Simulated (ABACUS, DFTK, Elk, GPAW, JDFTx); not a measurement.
**Fitting the PBEsol energy curve of HgTe**

```
Hg Te
1.0
     0.00000    3.21450    3.21450
     3.21450    0.00000    3.21450
     3.21450    3.21450    0.00000
Hg Te
1 1
Direct
  0.00000 0.00000 0.00000
  0.75000 0.75000 0.75000
```

The cell was scaled at fixed shape and fractions and run with GPAW, PAW data sets generated for this functional, cutoff 600 eV; PBEsol, k mesh 7 × 7 × 7 on the cell of 2 atoms, fermi-dirac occupations of 0.05 eV, no spin polarisation, no spin-orbit coupling. Energies are those that the program minimises, any entropy of the smearing included. For a metal such a mesh isn't converged to the digits shown.

| V (Å³/atom) | energy over the lowest row (meV/atom) |
| --- | --- |
| 31.2225 | 50.09 |
| 31.8868 | 30.49 |
| 32.5512 | ? |
| 33.2155 | 6.77 |
| 33.8798 | 1.51 |
| 34.5441 | 0.00 |
| 35.2084 | 1.84 |

Problem. Fit the third-order Birch-Murnaghan form, give V0, B0 and B′, and predict the energy left open.

Solution. With y = (V0/V)^(2/3), E = E0 + (9 V0 B0/16) [(y - 1)³ B′ + (y - 1)² (6 - 4y)]. Least squares through the rows shown give V0 = 34.4984 Å³/atom, E0 = 0.00 meV, B0 = 42.09 GPa (1 eV/Å³ = 160.218 GPa) and B′ = 5.12, with a largest miss of 0.01 meV. At V = 32.5512 the form with these constants gives 16.25 meV; the run gave 16.26 meV an atom. Other set-ups at this level, from all their volumes (Å³/atom, GPa): ABACUS, PseudoDojo NC SR 0.4.1 PBEsol standard, plane waves: V0 34.550, B0 42.15; DFTK, PseudoDojo SR PBEsol 0.4.1 standard (PBEsol): V0 34.549, B0 42.16; Elk, all-electron APW+lo, large basis: V0 34.535, B0 42.03; JDFTx, PseudoDojo-SR-PBEsol-0.4.1-standard with smoothed tails: V0 34.550, B0 42.09.

Wall times with 2 atoms in the input, where recorded: PBEsol equation of state in GPAW, 2.3 min on one thread. The times give a sense of scale. The hosts were shared with other jobs, which can slow a run.
